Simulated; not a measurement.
Take a crystal in which Au has been replaced by Ta on all its sites, with the cell rescaled by a rough guess (in some cases also distorted within its space group) and nothing relaxed:

```cif
data_structure
_symmetry_space_group_name_H-M 'P 1'
_symmetry_Int_Tables_number 1
_cell_length_a 3.4373
_cell_length_b 3.4373
_cell_length_c 6.2695
_cell_angle_alpha 91.182
_cell_angle_beta 91.182
_cell_angle_gamma 89.425
_cell_volume 74.04
loop_
_atom_site_label
_atom_site_type_symbol
_atom_site_fract_x
_atom_site_fract_y
_atom_site_fract_z
_atom_site_occupancy
Bi1 Bi 0.00000 0.00000 0.50000 1
Ta1 Ta 0.00000 0.00000 0.00000 1
```

Level of theory: DFT PBE, scalar-relativistic, plane waves, PAW.

Plane waves to 420 eV, a k mesh through Γ of 12×12×8 on the computed 2-atom cell and Gaussian smearing (0.10 eV); no spin polarisation.

Q: What pressure does the cell carry?

A: The pressure is -13.9 GPa (positive in compression), so the cell would contract.

Q: Is it a metal on this mesh?

A: Yes, a band crosses the Fermi level.

Q: What is its energy against the elements in their standard states?

A: +1.775 eV/atom at this unrelaxed geometry, with the elements in the same functional.

Spin-orbit coupling is left out, which matters for the bands of heavy elements.

Cost: 3 timed runs behind this took 5.4 to 23 s of wall time each, on one thread (processor not recorded). For example: PBE single point, 12 s. The program was a development build.
